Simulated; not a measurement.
# ScAs: how the settings move a single-point run

How sensitive is a single-point run of ScAs to its settings? A reference run comes first, then two runs with altered input.

Computed with an electronic-structure code (reference: DFT, PBE, plane waves, PAW, unless a step's input says otherwise).

4 further runs of the same task are left out: 1 for a known fault of the program, 3 that didn't finish.

## Step 1: The structure to begin with

The structure is cubic, space group Fm-3m (No. 225). Conventional cell: a = 5.474 Å, b = 5.474 Å, c = 5.474 Å, α = 90.00°, β = 90.00°, γ = 90.00°. Sc (site symmetry m-3m) is surrounded by 6 As at 2.74 Å. As (site symmetry m-3m) is surrounded by 6 Sc at 2.74 Å.

Structure file:

```cif
data_structure
_symmetry_space_group_name_H-M 'P 1'
_symmetry_Int_Tables_number 1
_cell_length_a 3.8709
_cell_length_b 3.8709
_cell_length_c 3.8709
_cell_angle_alpha 60.000
_cell_angle_beta 60.000
_cell_angle_gamma 60.000
_cell_volume 41.01
loop_
_atom_site_label
_atom_site_type_symbol
_atom_site_fract_x
_atom_site_fract_y
_atom_site_fract_z
_atom_site_occupancy
Sc1 Sc 0.00000 0.00000 0.00000 1
As1 As 0.50000 0.50000 0.50000 1
```

## Step 2: Reference

Input file input.yaml:

```yaml
crystal:
  lattice:
    - [0.0, 2.7371058965, 2.7371058965]
    - [2.7371058965, 0.0, 2.7371058965]
    - [2.7371058965, 2.7371058965, 0.0]
  atoms:
    - { symbol: Sc, position: [0.0, 0.0, 0.0] }
    - { symbol: As, position: [0.5, 0.5, 0.5] }
kpoints:
  mp_grid: { grid: [6, 6, 6] }
hamiltonian:
  xc: pbe
scf:
  occupations: { method: fermi_dirac, width: 0.02 }
  n_extra_bands: 4
output:
  forces: true
  stress: true
  eigenvalues: true
```

The run is started by

```bash
dft run input.yaml --threads 4 --pin off --max-ram 3686MiB --backend cpu --events-out ev --progress --plain --runs-dir out
```

Excerpt of the output:

```text
[...]
Basis set: ecut = 420 eV, 821 PW (Γ), exchange–correlation on 54×54×54 points (8 copies of the dense FFT grid, shifted against one another)
[...]
k-points: 16 of 216
[...]
SCF iter   1: F=—  HF=-6994.701950 eV  |F-HF|=—  |Δ(HF+E_count)|=         —  Δρ=1.21e-3  dr2=8.85e-4  ethr=1.77e-3  ⟨swp⟩=5.3  Hψ=1139  notcnv=0
preconditioner: auto → none  [insulator: Δε(μ)=0.087 eV  Ē_g=6.811 eV  σ=0.020 eV  W_gap=0.78  n_scr=14 (ndim 8)  ℏωp=16.4 eV  f_vac=0.000  D(μ)=0.72/eV (n_scr^D=0)  ε∞_Penn≈6.8]
SCF iter   2: F=—  HF=-6994.701357 eV  |F-HF|=—  |Δ(HF+E_count)|=   5.92e-4  Δρ=5.20e-4  dr2=1.06e-4  ethr=3.41e-6  ⟨swp⟩=2.1  Hψ=478  notcnv=0
[...]
SCF iter   5: F=-6994.701372 eV  HF=-6994.701372 eV  |F-HF|=3.36e-10  |Δ(HF+E_count)|=   2.37e-7  Δρ=2.84e-6  dr2=1.68e-9  ethr=7.62e-10  ⟨swp⟩=2.0  Hψ=325  notcnv=0
SCF iter   6: F=-6994.701372 eV  HF=-6994.701372 eV  |F-HF|=5.09e-11  |Δ(HF+E_count)|=  8.00e-10  Δρ=4.08e-7  dr2=2.09e-11  ethr=6.48e-12  ⟨swp⟩=1.7  Hψ=820  notcnv=0
[...]
SCF converged after 6 iterations
Free energy (F): -6994.701372 eV
[...]
E sigma→0 (E₀):  -6994.700773 eV
[...]
Fermi energy:    10.768340 eV
[...]
  P = ⅓ Tr σ = 0.6121 GPa (6.121 kbar)
[...]
```

Wall time 0.34 s (4 threads of Arm Neoverse V2, shared host); peak memory 0.31 GiB.

## Step 3: The same system, input altered

input.yaml, as its differences from that of step 2:

```diff
@@ -12,2 +12,3 @@
   xc: pbe
+  dispersion: rvv10
 scf:
```

The run is started by

```bash
dft run input.yaml --threads 4 --pin off --max-ram 3686MiB --backend cpu --events-out ev --progress --plain --runs-dir out
```

Log:

```text
Error: inconsistent input (hamiltonian.dispersion, hamiltonian.xc): `dispersion: rvv10` has no transferable b for PBE exchange — Sabatini et al. (2013) fitted b=6.3 to rPW86, and the PBE refits of Peng & Perdew (2017) are task-dependent (b=6.6 S22 / b=10.0 layered). Use `xc: {exchange: rpw86, correlation: pbe}` for the original rVV10 or `xc: r2scan` for the r²SCAN+rVV10 pairing
```

It took 0.01 s on 4 threads of Arm Neoverse V2, shared host; peak memory 0.05 GiB.

## Step 4: Why it ended so

The run ended at the input check. It says: «inconsistent input (hamiltonian.dispersion, hamiltonian.xc): `dispersion: rvv10` has no transferable b for PBE exchange — Sabatini et al. (2013) fitted b=6.3 to rPW86 ...»

In the input, hamiltonian.dispersion is rvv10. The correction's damping is fitted functional by functional, and this pair has no entry.

What to do: delete hamiltonian.dispersion.

## Step 5: Changing settings: xc r2scan

input.yaml, as its differences from that of step 2:

```diff
@@ -11,3 +11,3 @@
 hamiltonian:
-  xc: pbe
+  xc: r2scan
 scf:
```

The run is started by

```bash
dft run input.yaml --threads 4 --pin off --max-ram 3686MiB --backend cpu --events-out ev --progress --plain --runs-dir out
```

Log, cut to the lines that bear on the results:

```text
Warning: RAYON_NUM_THREADS=4 ignored (pool sized by the plan → 4); use --threads N
scf.n_extra_bands = 4 over 13 filled bands (N_el = 26.0): the run solves 17 bands
[...]
Pseudopotentials: kind: paw
Pseudopotential: Sc, paw, valence charge 11, recommended cutoff 500 eV (meta_gga), Sc.paw
Pseudopotential: As, paw, valence charge 15, recommended cutoff 500 eV (meta_gga), As.paw
Functional definition: r2SCAN
[...]
Crystal: 2 atoms, lattice volume = 41.011 Å³
Basis set: ecut = 500 eV, 1037 PW (Γ), exchange–correlation on 120×120×120 points (64 copies of the dense FFT grid, shifted against one another)
Bands: 17, of which v1, the nominal top of the filled ones, is band 13 counted from 1 (12 counted from 0)
Symmetry: 48 space group operations
Space group: Fm-3m (ITA 225), of the structure as read, at distance tolerance 3.4e-5 Å
k-points: 16 of 216
[...]
SCF iter   8: F=-7008.377139 eV  HF=-7008.377139 eV  |F-HF|=2.96e-10  |Δ(HF+E_count)|=   3.31e-9  Δρ=1.06e-6  dr2=5.36e-10  dr2_τ=2.61e-11  ethr=1.04e-10  ⟨swp⟩=2.0  Hψ=816  notcnv=0
[...]
SCF converged after 8 iterations
Free energy (F): -7008.377139 eV
[...]
E sigma→0 (E₀):  -7008.377134 eV
Entropy (-TS):   -0.000009 eV (-0.004 meV/atom)
Fermi energy:    10.803307 eV
[...]
--- Forces (eV/Å), atoms counted from 1 ---
  atom   1  Sc    -0.00000000     0.00000000     0.00000000
  atom   2  As     0.00000000     0.00000000     0.00000000
[...]
--- Stress (GPa, compression-positive) ---
        0.156639      -0.000000      -0.000000
       -0.000000       0.156639      -0.000000
       -0.000000      -0.000000       0.156639
  P = ⅓ Tr σ = 0.1566 GPa (1.566 kbar)
--- Band table (eV; the first three rows and the last of 16) ---
  k-point 0: bands = ["-40.8230", "-24.2641", "-24.2641", "-24.2466", "-24.2466", "-24.2466", "-18.4271", "-18.4271", "-18.4271", "-1.1866", "11.8025", "11.8025", "11.8025", "12.1728", "12.1728", "12.1728", "12.4802"]
[...]
```

Wall time 0.78 s (4 threads of Arm Neoverse V2, shared host); peak memory 0.43 GiB.

After a change of functional the difference of the totals has no physical meaning; the pressure goes from 0.6 to 0.2 GPa.

## Step 6: Comparison

```csv
run,ending,energy change,pressure (GPa),gap (eV),force (eV/Å),cycles,time
reference,converged,-,0.6,0.00,0.00,6,0.34 s
1: dispersion rvv10,refused,-,-,-,-,-,0.01 s
2: xc r2scan,converged,not comparable,0.2,0.00,0.00,8,0.78 s
```

Residual by cycle in the longest SCF loop of each run; runs are numbered as in the table. The quantity is the density residual dr2, in eV.

```csv
cycle,reference,run 2
1,8.9e-4,0.14
2,1.1e-4,0.0441
3,4.1e-6,0.00123
4,2.0e-7,8.4e-4
5,1.7e-9,2.5e-4
6,2.1e-11,1.5e-6
7,-,2.7e-8
8,-,5.4e-10
```

1 of the 2 altered inputs did not end normally.
